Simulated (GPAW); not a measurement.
# MgTe: dielectric tensor with PBE

MgTe:

```
CELL_PARAMETERS angstrom
0.00000 2.99208 2.99208
2.99208 0.00000 2.99208
2.99208 2.99208 0.00000
ATOMIC_POSITIONS crystal
Te 0.50000 0.50000 0.50000
Mg 0.00000 0.00000 0.00000
```

The cell comes from a database or a generator and needn't be the stable form of this composition.

| Quantity | Value |
| --- | --- |
| Program | GPAW 26.7.0 |
| Task | dielectric tensor |
| Functional | PBE |
| Potentials or basis | GPAW PAW data sets (gpaw-data 1.2.1) |
| Cutoff | 550 eV |
| Basis | pw |
| k mesh | 6 × 6 × 6 |
| Occupations | fermi-dirac, width 0.001 eV |
| Spin | no spin polarisation |
| Response ecut | 80 eV |
| Maxiter | 150 |
| Response k mesh | 17 × 17 × 17 |
| Response bands | 28 |
| Kernels | ["RPA"] |
| Coarser k mesh | 17 × 17 × 17 |

```json
{"Band gap on the k mesh": "0.44 eV, indirect (least direct gap 2.09 eV)", "Electronic dielectric tensor (diagonal)": "8.05"}
```

Electronic dielectric tensor:
```
8.05 0.00 0.00
0.00 8.05 0.00
0.00 0.00 8.05
```

Run time: 2.1 min on 1 thread of AMD EPYC 7B13 (Zen 3) (shared host), peak memory 0.46 GiB.

Caveat: the gap is small at this level, which inflates the dielectric constant; the long-wavelength limit can be off by a per cent or two; spin-orbit coupling is left out, which moves the levels of the heavy elements; an odd mesh through Γ misses points on the zone boundary, where band edges often lie.
